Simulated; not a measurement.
Crystal: SiO2.

```
Si O
1.0
     4.91656    0.00000    0.00000
    -2.45828    4.25786    0.00000
     0.00000    0.00000    5.43163
Si O
3 6
Cartesian
  2.3049 0.0000 3.6211
  1.3058 2.2618 0.0000
  -1.1524 1.9961 1.8105
  3.2409 0.6154 2.4561
  2.7632 2.4989 0.6455
  1.3708 1.1435 4.2666
  0.3049 1.7589 1.1650
  0.7826 3.6424 4.7861
  -1.0875 3.1144 2.9756
```

The cell comes from a database or a generator and needn't be the stable form of this composition.

```yaml
Program: an electronic-structure code
Task: relaxation of cell and atoms
Functional: PBEsol
Dispersion: D3(BJ)
Potentials_or_basis: built-in PAW
Cutoff: "420 eV (not typed: the program's choice for these potentials)"
k_mesh: 6 × 6 × 5
Occupations: fermi-dirac, width 0.05 eV
Spin: no spin polarisation
```

At the start: volume 12.63 Å³/atom.

**Question.** Where does the relaxation end?

**Answer.** It ends after 9 steps and the volume is 12.31 Å³/atom (-2.6 %); space group P3_221 (No. 154, to 0.05 Å).

The path:
```csv
step,energy change (eV),largest force (eV/Å),volume (Å³)
1,0.0000,0.1798,113.71
2,-0.0031,0.1387,113.84
3,-0.0111,0.0337,113.63
4,-0.0179,0.0305,112.87
5,-0.0286,0.0046,111.28
6,-0.0291,0.0001,111.16
7,-0.0199,0.0003,111.16
8,-0.0217,0.0013,110.78
9,-0.0205,0.0013,110.78
```

Final structure:
```
CELL_PARAMETERS angstrom
4.87465 0.00000 0.00000
-2.43732 4.22157 0.00000
0.00000 0.00000 5.38325
ATOMIC_POSITIONS crystal
Si 0.46388 0.00000 0.66667
Si 0.53612 0.53612 0.00000
Si 0.00000 0.46388 0.33333
O 0.72215 0.13141 0.44345
O 0.86859 0.59073 0.11012
O 0.40927 0.27785 0.77678
O 0.27785 0.40927 0.22322
O 0.59073 0.86859 0.88988
O 0.13141 0.72215 0.55655
```

Caveat: the plane-wave basis is chosen anew once the cell has moved, so the energies of steps on either side of that aren't comparable; the pressure holds a Pulay correction of +0.7 GPa for the finite cutoff; the PAW data sets come from PBE, with cores solved anew for the run's functional, which leaves a small shift of forces and pressure.

Cost: the PBEsol+D3(BJ) cell relaxation behind this (9 atoms in its input) needed 35 s on 4 threads of AMD EPYC 7R43 (Zen 3), with a peak memory of 0.49 GiB. Launch command: `dft run input.yaml --threads 4 --pin off --max-ram 11264MiB --backend cpu --events-out ev --progress --plain --runs-dir out`. The host was shared, and the program was a development build.
